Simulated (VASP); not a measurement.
Fe3Si, 4 atoms in the cell. It takes space group Fm-3m (No. 225, cubic). The conventional cell has a = 5.655 Å, b = 5.655 Å, c = 5.655 Å, α = 90.00°, β = 90.00°, γ = 90.00°. Around Fe (site symmetry m-3m) lie 8 Fe at 2.45 Å. Around Fe (site symmetry -43m) lie 4 Fe at 2.45 Å and 4 Si at 2.45 Å. Si (site symmetry m-3m) is surrounded by 8 Fe at 2.45 Å. 

```yaml
Program: VASP 6.6.1
Task: relaxation of cell and atoms
Functional: PBEsol
Potentials_or_basis: VASP PAW PBE potentials, release 64 (Fe, Si)
Cutoff: 520 eV
k_mesh: 14 × 14 × 14
Occupations: gaussian, width 1 eV
Spin: collinear spin, ferromagnetic start
Starting_moments: "[2.5, 2.5, 2.5, 0.0] μB"
Further_INCAR_settings: ALGO = Normal; EDIFF = 1e-07; IBRION = 2; EDIFFG = -0.002; NSW = 80; ISIF = 3
```

Potentials or basis: VASP PAW PBE potentials, release 64 (Fe, Si).

Command:

```bash
$ cat potpaw_PBE.64/Fe/POTCAR potpaw_PBE.64/Si/POTCAR > POTCAR
$ mpirun -np 1 vasp_std > vasp.out
```

Hardware: 1 thread of Intel(R) Xeon(R) Platinum 8259CL CPU @ 2.50GHz (Skylake/Cascade Lake), with other jobs on the host.

Problem. Estimate the wall time of this run.

Solution. It took 17 min on 1 thread of Intel(R) Xeon(R) Platinum 8259CL CPU @ 2.50GHz (Skylake/Cascade Lake) (shared host), peak memory 0.3 GiB. Counts: scf iterations 68, k points 104, ion steps 6.
